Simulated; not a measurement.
**Band structure of LiAg**

```xyz
2
Lattice="3.1680 0.0000 0.0000 0.0000 3.1680 0.0000 0.0000 0.0000 3.1680" Properties=species:S:1:pos:R:3 pbc="T T T"
Li    0.0000    0.0000    0.0000
Ag    1.5840    1.5840    1.5840
```

Atom numbers follow the list: Li1, Ag2.

The cell comes from COD entry 9008815, which wasn't checked; take it as a given geometry.

Theory: DFT, PBE, all-electron LAPW, Dirac equation with spin-orbit coupling.

Numerical set-up: a Γ-centred 10×10×10 k mesh, Fermi–Dirac smearing of 0.05 eV, basis error target 1 meV/atom, no spin polarisation.

Points in fractions of the reciprocal vectors of this cell: Γ (0, 0, 0), X (0, 0.5, 0), M (0.5, 0.5, 0), R (0.5, 0.5, 0.5). The path joins them by straight lines in the order Γ–X–M–Γ–R–X–R–M; legs that retrace an earlier one aren't tabulated. Energies are in eV from the Fermi level.

Task: Metal or insulator at this level of theory?

Result: No gap opens: metallic or semimetallic.

Task: Tabulate bands 20 to 25, counted from the lowest band of the run, along the path.

Result: 
| k (1/Å) | point | band 20 | band 21 | band 22 | band 23 | band 24 | band 25 |
| --- | --- | --- | --- | --- | --- | --- | --- |
| 0.00 | Γ | -4.08 | -3.78 | -3.78 | 6.55 | 6.55 | 6.84 |
| 0.20 |  | -4.10 | -3.81 | -3.81 | 5.74 | 5.74 | 6.88 |
| 0.40 |  | -4.17 | -3.87 | -3.87 | 3.89 | 3.89 | 7.52 |
| 0.59 |  | -4.11 | -3.89 | -3.89 | 1.94 | 1.94 | 8.53 |
| 0.79 |  | -3.90 | -3.04 | -3.04 | 0.10 | 0.10 | 9.85 |
| 0.99 | X | -3.90 | -1.73 | -1.73 | -1.44 | -1.44 | 11.28 |
| 1.19 |  | -3.94 | -1.69 | -1.69 | -1.27 | -1.27 | 9.71 |
| 1.39 |  | -4.04 | -1.53 | -1.53 | -0.88 | -0.88 | 7.61 |
| 1.59 |  | -4.06 | -1.18 | -1.18 | -0.44 | -0.44 | 5.29 |
| 1.78 |  | -3.68 | -0.54 | -0.54 | -0.09 | -0.09 | 3.32 |
| 1.98 | M | -3.50 | -0.07 | -0.07 | 0.13 | 0.13 | 2.30 |
| 2.26 |  | -3.80 | -1.45 | -1.45 | 0.61 | 0.61 | 3.72 |
| 2.54 |  | -4.11 | -3.29 | -3.29 | 1.96 | 1.96 | 4.89 |
| 2.82 |  | -4.19 | -3.99 | -3.99 | 3.72 | 3.72 | 5.57 |
| 3.11 |  | -4.12 | -3.85 | -3.85 | 5.60 | 5.60 | 6.32 |
| 3.39 | Γ | -4.08 | -3.78 | -3.78 | 6.55 | 6.55 | 6.84 |
| 3.73 |  | -4.16 | -3.88 | -3.88 | 5.74 | 5.74 | 5.89 |
| 4.07 |  | -4.32 | -3.93 | -3.93 | 4.48 | 4.48 | 4.58 |
| 4.42 |  | -4.16 | -1.98 | -1.98 | 3.78 | 3.78 | 3.88 |
| 4.76 |  | -3.71 | 1.14 | 1.14 | 3.78 | 3.78 | 3.95 |
| 5.10 | R | -3.49 | 3.92 | 3.92 | 4.42 | 4.42 | 4.42 |
| 5.38 |  | -3.58 | 2.16 | 2.16 | 2.85 | 2.85 | 4.83 |
| 5.66 |  | -3.88 | 0.05 | 0.05 | 1.15 | 1.15 | 6.33 |
| 5.94 |  | -4.17 | -1.16 | -1.16 | -0.20 | -0.20 | 7.76 |
| 6.23 |  | -3.99 | -1.63 | -1.63 | -1.10 | -1.10 | 9.23 |
| 6.51 | X | -3.90 | -1.73 | -1.73 | -1.44 | -1.44 | 11.28 |
| 7.91 | R | -3.49 | 3.92 | 3.92 | 4.42 | 4.42 | 4.42 |
| 8.11 |  | -3.50 | 3.20 | 3.20 | 3.51 | 3.51 | 3.80 |
| 8.30 |  | -3.50 | 2.01 | 2.01 | 2.26 | 2.26 | 3.08 |
| 8.50 |  | -3.51 | 0.96 | 0.96 | 1.18 | 1.18 | 2.62 |
| 8.70 |  | -3.51 | 0.21 | 0.21 | 0.41 | 0.41 | 2.38 |
| 8.90 | M | -3.50 | -0.07 | -0.07 | 0.13 | 0.13 | 2.30 |

The run behind this (2 atoms in its input) took 71 s of wall time on one thread (processor not recorded). The program was a development build.
